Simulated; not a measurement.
## LaLuCl2O2 with basis.ecutwfc, scf.initial_density.chi_scale changed

All numbers are calculated (PBE, no spin polarisation, no spin-orbit coupling; PAW set soft_2, 420 eV, k-mesh 6×6×4), not measured. These are the settings of the reference run.

Cell:

```xyz
6
Lattice="3.9877 0.0000 0.0000 0.0000 3.9877 0.0000 0.0000 0.0000 6.8981" Properties=species:S:1:pos:R:3 pbc="T T T"
Cl    0.0000    0.0000    4.3631
Cl    1.9938    1.9938    2.5695
Lu    1.9938    1.9938    5.8027
La    0.0000    0.0000    1.2143
O     1.9938    0.0000    6.8165
O     0.0000    1.9938    6.8165
```

The reference run of this cell is solved again as a single point with these keys changed:

| key | reference run | changed run |
| --- | --- | --- |
| basis.ecutwfc | 420 | 51.4 Ry |
| scf.initial_density.chi_scale | not typed | 0.3 |

**Question.** How far do the results move?

**Answer.** 

| quantity | reference run | changed run |
| --- | --- | --- |
| energy, changed less reference (meV an atom) | 0 | -2.4 |
| pressure (GPa) | 0.0 | 0.0 |
| largest force (eV/Å) | 0.01 | 0.01 |
| gap on the mesh (eV) | 4.10 | 4.10 |

The energy moves by 2.4 meV an atom (0.01 eV for the cell). It took 13 iterations.

Caveats: a single point, atoms not relaxed again; semilocal functionals make gaps too small and can close them.

Timing: of two timed runs behind this (inputs of 6 atoms), the shorter took 5.8 s of wall time and the longer 10 s, on 8 threads of Arm Neoverse V2. For example: PBE cell relaxation, 10 s. Launch command: `dft run input.yaml --threads 8 --pin off --max-ram 14336MiB --backend cpu --events-out ev --progress --plain --runs-dir out`. The hosts were shared, so the times are rough. The program was a development build.
